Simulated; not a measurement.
# How much do the gradients of Li2CO3 depend on the method?

Cell: an entry of the Crystallography Open Database (COD) whose atoms were relaxed with PBE, the cell held.

Space group C2/c (No. 15); a = 8.3526, b = 4.9735, c = 6.1894 Å, β = 114.68°.

| site | Wyckoff | site symmetry | x | y | z |
| --- | --- | --- | --- | --- | --- |
| Li | 8f | 1 | 0.6976 | 0.9475 | 0.8362 |
| C | 4e | 2 | 0.5000 | 0.5667 | 0.2500 |
| O7 | 4e | 2 | 0.5000 | 0.8240 | 0.2500 |
| O9 | 8f | 1 | 0.1474 | 0.9355 | 0.3126 |

One atom of each set is listed; the run and its k-mesh use a cell of 12 atoms with edges of 4.86, 4.86, 6.19 Å.

First run. Method: Kohn–Sham DFT, PBE, plane waves and PAW, scalar-relativistic, 420 eV cutoff, Γ-centred 6×6×4 k-points, Fermi–Dirac smearing 0.02 eV.

```tsv
site	V_zz (10²¹ V/m²)	η
Li	0.081	0.83
C	2.64	0.14
O7	-11.94	0.97
O9	12.51	0.88
```

Second run. The same atoms and settings, except that the functional is r2SCAN and the cutoff is 500 eV.

Problem. What does the second run give?

Solution. 

```json
{"site": "Li", "V_zz": "0.077", "η": "0.85", "change of V_zz": "0.00"}
{"site": "C", "V_zz": "3.13", "η": "0.13", "change of V_zz": "+0.49"}
{"site": "O7", "V_zz": "-12.41", "η": "0.97", "change of V_zz": "-0.47"}
{"site": "O9", "V_zz": "12.94", "η": "0.88", "change of V_zz": "+0.43"}
```

The largest change of V_zz is on C, from 2.64 to 3.13. In per cent, |V_zz| changes by +19 on C, +3 to +4 on O (all sites that start above 0.5).

With these PAW files V_zz is typically within 2 to 3 % of all-electron values, but misses above 10 % occur on Li.
For the second run: The largest force is 0.5 eV/Å, so the atoms aren't at the calculated equilibrium and relaxing them would move these values.

Timing: of two timed runs behind this (inputs of 12 atoms), the shorter took 40 s of wall time and the longer 41 s, on one thread of Arm Neoverse V1. Launch command: `dft run input.yaml --threads 1 --pin off --max-ram 2560MiB --backend cpu --events-out ev --progress --plain --runs-dir out`. The hosts were shared with other jobs. The program was a development build.
